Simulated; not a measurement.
ZnS: the gap under strain, fitted and tested

Plane-wave DFT, r2SCAN, scalar-relativistic PAW potentials, cutoff 500 eV, no spin-orbit coupling; no spin polarisation. ZnS in space group P6_3mc. Biaxial strain in the a-b plane; c and atoms relaxed (conventional cell); Kohn–Sham gaps sought over the whole zone.

```tsv
strain (%)	space group	gap (eV)
-3.0	P6_3mc	2.746
-2.0	P6_3mc	?
-1.0	P6_3mc	2.787
+0.0	P6_3mc	2.777
+1.0	P6_3mc	2.753
+2.0	P6_3mc	2.657
+3.0	P6_3mc	2.555
```

Task: Fit the given gaps and predict the missing one.

Result: Next to zero the slopes are -10 meV per % on the compressed side and -24 on the stretched side. No break shows at zero, so all given rows go into a parabola: E_g = 2.781 -0.0308 ε -0.01456 ε² eV (ε in %; scatter 9 meV). At -2.0 % this gives 2.784 eV; the run gave 2.778 eV, 6 meV away. The fit holds.

Cost: about 4.1 core-minutes for the runs cited, on Arm Neoverse V2 (shared hosts).